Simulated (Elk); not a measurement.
# AgPd: eigenvalues along the path

```xyz
2
Lattice="1.4119 0.8152 4.6344 -1.4119 0.8152 4.6344 0.0000 -1.6304 4.6344" Properties=species:S:1:pos:R:3 pbc="T T T"
Ag    0.0000    0.0000    0.0000
Pd    0.0000    0.0000    6.9515
```

Atom numbers follow the list: Ag1, Pd2.

Structure from Materials Project entry mp-1229012 (possibly hypothetical), not relaxed further.

Spin polarisation is left out, and whether a magnetic state lies lower isn't shown here.

Level of theory: Elk 11.2.3 with local patches, DFT, PBE, all-electron APW+lo, Dirac cores, scalar-relativistic bands with second-variational spin-orbit coupling.

Settings: a Γ-centred 12×12×12 k mesh, Fermi–Dirac smearing of 0.0816 eV, R·Kmax = 8 on the mean sphere radius, lmax = 10, no spin polarisation; no run of a second program bears this one out, and levels, gaps and moments can depend on Elk's basis and start; second-variational spin–orbit splittings of p shells run somewhat low.

Path points, in fractions of the reciprocal vectors: Γ (0.000, 0.000, 0.000), T (0.500, 0.500, 0.500), H2 (0.813, 0.187, 0.500), H0 (0.500, -0.187, 0.187), L (0.500, 0.000, 0.000), S0 (0.344, -0.344, 0.000), S2 (0.656, 0.000, 0.344), F (0.500, 0.000, 0.500). Levels in eV from the Fermi level, one of each degenerate spinor pair; bands 17 to 47, counted from the lowest band of the run. The gap is zero.

```
# k(1/Å) point b17 b19 b21 b23 b25 b27 b29 b31 b33 b35 b37 b39 b41 b43 b45 b47
0.000 Γ -7.28 -5.78 -4.64 -4.19 -3.65 -3.44 -3.22 -2.13 -1.84 -0.72 -0.51 0.44 5.54 17.04 18.03 20.18
0.226 - -7.07 -5.72 -4.62 -4.16 -3.62 -3.36 -3.27 -2.19 -1.90 -0.83 -0.58 -0.55 6.95 17.27 18.01 20.18
0.452 - -6.55 -5.53 -4.59 -4.12 -3.74 -3.28 -3.17 -2.36 -2.16 -2.03 -0.94 -0.74 9.74 16.16 17.90 19.04
0.678 T -6.24 -5.22 -4.57 -4.12 -4.09 -3.23 -3.01 -2.78 -2.50 -2.11 -1.02 -0.81 12.70 13.19 18.61 18.69
0.956 - -5.94 -5.00 -4.59 -4.23 -4.02 -3.61 -3.19 -2.50 -2.13 -1.99 -0.95 -0.73 12.98 13.39 17.23 17.39
1.235 - -5.26 -5.00 -4.75 -4.48 -3.59 -3.39 -3.27 -2.63 -1.58 -1.30 -0.72 -0.38 13.57 13.72 14.06 14.38
1.513 - -5.33 -4.98 -4.77 -4.56 -3.68 -2.79 -2.63 -2.25 -1.53 -0.59 0.37 0.55 10.59 10.67 14.83 14.86
1.791 - -5.42 -4.99 -4.86 -4.37 -3.86 -2.60 -2.20 -1.77 -1.59 -0.47 2.20 2.97 7.75 7.84 13.04 13.29
2.069 H2 -5.21 -4.86 -4.73 -4.39 -4.10 -2.49 -2.13 -1.93 -1.55 -0.75 4.74 5.34 5.95 6.34 11.00 11.14
2.309 - -5.17 -4.82 -4.67 -4.42 -4.19 -2.53 -2.10 -1.92 -1.57 -0.81 4.72 5.24 6.03 7.18 9.35 12.66
2.549 H0 -5.21 -4.86 -4.73 -4.39 -4.11 -2.49 -2.13 -1.93 -1.55 -0.75 4.74 5.34 5.95 6.34 11.00 11.14
2.826 - -4.99 -4.89 -4.59 -4.22 -4.18 -3.09 -2.38 -1.72 -1.31 -1.08 3.96 4.13 8.34 8.98 9.63 9.98
3.104 - -5.54 -5.04 -4.11 -3.96 -3.83 -3.54 -2.69 -1.67 -1.44 -0.51 2.81 3.22 7.93 8.45 12.44 12.98
3.382 L -5.81 -5.09 -4.21 -3.88 -3.56 -3.46 -2.37 -2.30 -1.40 0.05 2.18 2.89 7.49 8.16 12.81 13.40
3.643 - -5.74 -5.00 -4.33 -3.83 -3.51 -3.46 -2.66 -2.52 -1.30 -0.23 0.08 5.30 6.09 10.35 10.55 15.59
3.904 - -5.61 -4.89 -4.65 -4.04 -3.57 -3.36 -3.13 -2.68 -1.47 -1.11 -0.75 4.31 7.40 9.94 13.54 16.59
4.165 - -6.17 -5.23 -4.67 -4.15 -3.80 -3.45 -3.03 -2.41 -2.00 -1.40 -0.84 3.07 6.17 13.43 16.60 18.01
4.425 - -6.98 -5.60 -4.64 -4.13 -3.75 -3.48 -3.13 -2.20 -1.78 -1.38 -0.67 1.54 5.64 16.55 18.12 18.71
4.686 Γ -7.28 -5.78 -4.64 -4.19 -3.65 -3.44 -3.22 -2.13 -1.84 -0.72 -0.51 0.44 5.54 17.04 18.03 20.18
4.941 - -6.99 -5.61 -4.64 -4.13 -3.75 -3.49 -3.13 -2.20 -1.79 -1.36 -0.65 1.58 5.56 16.69 18.10 18.35
5.196 - -6.19 -5.20 -4.79 -4.17 -3.75 -3.49 -2.85 -2.57 -2.01 -1.32 -0.78 3.38 5.70 14.76 15.10 17.09
5.451 - -5.23 -4.98 -4.82 -4.53 -3.72 -3.01 -2.85 -2.48 -2.28 -1.00 -0.41 5.38 6.18 11.78 12.41 14.33
5.706 - -5.12 -4.87 -4.57 -4.38 -3.92 -3.15 -2.46 -2.05 -1.90 -1.06 0.78 7.13 7.39 9.24 10.24 11.93
5.961 - -5.05 -4.82 -4.64 -4.30 -4.09 -3.00 -2.30 -1.90 -1.57 -0.91 2.64 6.71 6.98 9.62 9.84 10.25
6.216 S0 -5.17 -4.82 -4.67 -4.42 -4.19 -2.53 -2.10 -1.92 -1.57 -0.81 4.72 5.24 6.03 7.18 9.35 12.66
6.445 - -5.12 -4.85 -4.66 -4.37 -4.21 -2.60 -2.04 -2.01 -1.54 -0.83 4.83 5.09 6.23 6.96 10.58 10.67
6.674 S2 -5.17 -4.82 -4.67 -4.42 -4.19 -2.53 -2.10 -1.92 -1.57 -0.81 4.72 5.24 6.03 7.18 9.35 12.66
6.906 - -5.52 -5.32 -4.82 -4.33 -3.56 -2.72 -1.76 -1.61 -1.35 -0.62 2.93 5.16 5.70 7.91 9.10 13.94
7.138 - -5.89 -5.70 -5.09 -4.07 -3.19 -2.80 -1.55 -1.07 -0.68 -0.45 1.38 3.48 5.60 8.88 10.76 12.68
7.370 F -6.06 -5.81 -5.20 -3.96 -3.34 -2.40 -1.52 -0.79 -0.43 0.08 0.42 2.66 5.58 8.90 12.03 12.47
```

The Elk run behind this (2 atoms in its input) took 19 min of wall time on one thread (processor not recorded).
